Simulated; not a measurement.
**SnAu: pressure against volume**

SnAu, P6_3/mmc, a = 4.335 Å, c = 5.553 Å. The structure is a COD entry; whether it is the stable form wasn't checked. The program: PBEsol, PAW, 420 eV, Γ-centred 12×12×8 mesh on 4 atoms, Gaussian smearing 0.10 eV; no spin polarisation. Shape and atoms are relaxed at each volume; pressure is positive in compression.

| V (Å³/atom) | P (GPa) |
| --- | --- |
| 19.883 | 15.86 |
| 20.560 | 10.67 |
| 21.238 | ? |
| 21.916 | 2.87 |
| 22.594 | -0.04 |
| 23.272 | -2.45 |
| 23.950 | -4.47 |
| 24.853 | -6.63 |

Problem. Take V0 = 22.594 Å³/atom, count pressures from its P0 = -0.04 GPa, fit the third-order Birch–Murnaghan form to the other rows, and predict the missing pressure.

Solution. With the Eulerian strain f = ½[(V0/V)^(2/3) − 1] and y = (P − P0)/[3f(1 + 2f)^(5/2)], the form is the line y = B0 + 1.5 B0 (B0′ − 4) f. Rows (f, y): 0.04447, 96.3; 0.03246, 94.0; 0.01026, 89.9; -0.00976, 86.5; -0.01906, 85.4; -0.03078, 83.7. Means f = 0.004598, y = 89.300; Σ(Δf)² = 0.004416, ΣΔfΔy = 0.7440; the slope is their ratio. y = 88.53 + 168.5 f GPa, so B0 = 88.5 GPa and B0′ = 4 + 2 × (168.5)/(3 × 88.53) = 5.27. At V = 21.238, f = 0.02106, y = 92.08 and P = 6.41 GPa. The run gave 6.40 GPa, so the fit is 0.01 GPa too high, within the rms miss on the fitted rows (0.02 GPa).

Spin–orbit coupling is left out, which can shift energies with elements as heavy as these.

Wall time of the runs with 4 atoms in the input, where recorded: PBEsol fixed-volume relaxation (7 runs), 21 to 73 s each; PBEsol cell relaxation, 25 s. They ran on one thread of various AMD EPYC and Intel Xeon processors. This isn't a like-for-like benchmark. The hosts were shared, and the program was a development build.
